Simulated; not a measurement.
## ZrS: tetragonal deformation path

Computed with DFT PBEsol, scalar-relativistic, plane waves, PAW. Settings: plane waves to 420 eV, k-mesh 22×22×22 (Γ-centred), Gaussian smearing 0.15 eV. No spin polarisation. Energies are free energies at this smearing, counted from the undisturbed cell; pressure is positive in compression.

Reference structure (relaxed at this level; it needn't be the usual structure):

```
Zr S
1.0
     0.00000    2.58308    2.58308
     2.58308    0.00000    2.58308
     2.58308    2.58308    0.00000
Zr S
1 1
Direct
  0.00000 0.00000 0.00000
  0.50000 0.50000 0.50000
```

At fixed volume and fractional coordinates, lengths along (0.000, 0.000, 1.000) are scaled against those across it; ρ is that ratio over its starting value. The cell is metallic on the mesh throughout.

```tsv
ρ	ΔE (meV/atom)	pressure (GPa)
0.707	2154.5	57.2
0.780	952.8	29.0
0.850	362.0	11.9
1.000	0.0	0.0
1.200	289.1	11.7
1.300	570.8	22.8
1.414	969.7	37.8
```

Cost: 7 runs of about 1.4 core-minutes in all, on Intel Xeon 6975P-C (Granite Rapids) (shared hosts).